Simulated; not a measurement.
Take a crystal in which Pd has been replaced by Ag on all its sites, with the cell rescaled by a rough guess (in some cases also distorted within its space group) and nothing relaxed:

```yaml
crystal:
  lattice:
    - [-1.54508, 1.54508, 5.02726]
    - [1.54508, -1.54508, 5.02726]
    - [1.54508, 1.54508, -5.02726]
  atoms:
    - { symbol: Ti, position: [0.34000, 0.34000, 0.00000] }
    - { symbol: Ti, position: [0.66000, 0.66000, 0.00000] }
    - { symbol: Ag, position: [0.00000, 0.00000, 0.00000] }
```

Level of theory: DFT PBE, scalar-relativistic, plane waves, PAW.

Plane waves to 420 eV, a k mesh through Γ of 18×18×18 on the computed 3-atom cell and Gaussian smearing (0.10 eV); no spin polarisation.

(1) What pressure does the cell carry?

(2) Is it a metal on this mesh?

(3) What is its energy against the elements in their standard states?

Results:

(1) The pressure is 12.3 GPa (positive in compression), so the cell would expand.

(2) Yes, a band crosses the Fermi level.

(3) +0.090 eV/atom at this unrelaxed geometry, with the elements in the same functional.

Run times: 3 timed runs behind this needed 4.6 to 20 s of wall time each, on 1 to 4 threads (processor not recorded). Among them: PBE single point, 20 s on one thread. Launch command of the longest: `dft run input.yaml --threads 1 --pin off --max-ram 1331MiB --backend cpu --events-out ev --progress --plain --runs-dir out`. The program was a development build.
